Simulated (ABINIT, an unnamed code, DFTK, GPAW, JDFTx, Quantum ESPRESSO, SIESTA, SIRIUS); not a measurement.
**One calculation of TiAs, 8 ways**

```
As Ti
1.0
     3.68019    0.00000    0.00000
    -1.84009    3.18714    0.00000
     0.00000    0.00000    6.02367
As Ti
2 2
Direct
  0.33333 0.66667 0.25000
  0.66667 0.33333 0.75000
  0.00000 0.00000 0.00000
  0.00000 0.00000 0.50000
```

The cell is a database's computed one, not the measured one.

Alike in all runs: task single point; functional PBEsol; k mesh 8 × 8 × 5; occupations fermi-dirac, width 0.05 eV; no spin polarisation; no spin-orbit coupling. Pressure is positive in compression and, in plane waves, holds the error of the finite cutoff.

| program and potentials | plane-wave cutoff (eV) | notes | pressure (GPa) |
| --- | --- | --- | --- |
| JDFTx, PseudoDojo-SR-PBEsol-0.4.1-standard with smoothed tails | 1143 | 13.5 valence electrons an atom on average | -3.51 |
| SIRIUS, PseudoDojo 0.4.1 PBEsol standard (scalar relativistic) | 1152 | 13.5 valence electrons an atom on average | -3.51 |
| unnamed code, all-electron LAPW, scalar-relativistic | - | - | -3.52 |
| Quantum ESPRESSO, GBRV 1.5 PBEsol | 612 | 8.5 valence electrons an atom on average | -3.16 |
| GPAW, PAW data sets generated for this functional | 600 | 8.5 valence electrons an atom on average | -3.42 |
| ABINIT, PseudoDojo NC SR PBEsol v0.4.1 standard | 1143 | 13.5 valence electrons an atom on average | -3.51 |
| SIESTA, files PseudoDojo sr-pbesol-0.4.1-standard, DZP (energy shift 0.003 Ry; two zetas on semicore shells) | - | atomic basis; 13.5 valence electrons an atom on average | -1.79 |
| DFTK, PseudoDojo SR PBEsol 0.4.1 standard (PBEsol) | 1143 | 13.5 valence electrons an atom on average | -3.51 |

The pressure spans -3.52 (unnamed code, all-electron LAPW, scalar-relativistic) to -1.79 GPa (SIESTA, files PseudoDojo sr-pbesol-0.4.1-standard, DZP (energy shift 0.003 Ry; two zetas on semicore shells)), with all-electron results at -3.52. The pressure on the cell as given of SIESTA, files PseudoDojo sr-pbesol-0.4.1-standard, DZP (energy shift 0.003 Ry; two zetas on semicore shells) lies far from the others; the cause wasn't traced. Rows in atomic bases carry the error of their basis and grid, which can be large.

Differences between rows come from potentials, basis sets and numerical settings, since the functional is the same but for its coding. Runs on potential files found faulty are left out.

Every run puts the cell under tension, so PBEsol favours a smaller volume for this NiAs-type arrangement. This suggests that the cell was relaxed with a functional that binds less tightly, such as PBE; PBEsol's weaker gradient enhancement of exchange usually shortens metal–pnictogen bonds.

The four plane-wave runs with PseudoDojo potentials give -3.51 GPa, against -3.52 GPa from the all-electron calculation, so the pseudopotential approximation costs almost nothing here. GBRV and GPAW, whose smaller electron count implies that the As 3d shell is in the core, give weaker tension. Freezing that shell may contribute, but GPAW's closer agreement shows that the electron count alone doesn't set the error. SIESTA uses the same potential family as the closely agreeing runs, so its offset probably stems from the limited flexibility of its atomic orbitals rather than from the treatment of the core.

TiAs is known to adopt the TiP-type structure, a longer-period stacking variant, and these pressures don't show which stacking PBEsol would prefer.

Time and hardware (inputs of 4 atoms): PBEsol single point in the unnamed code, 12 s on 2 threads. The hosts were shared with other jobs. The unnamed code was a development build. The version of Quantum ESPRESSO was 7.5.
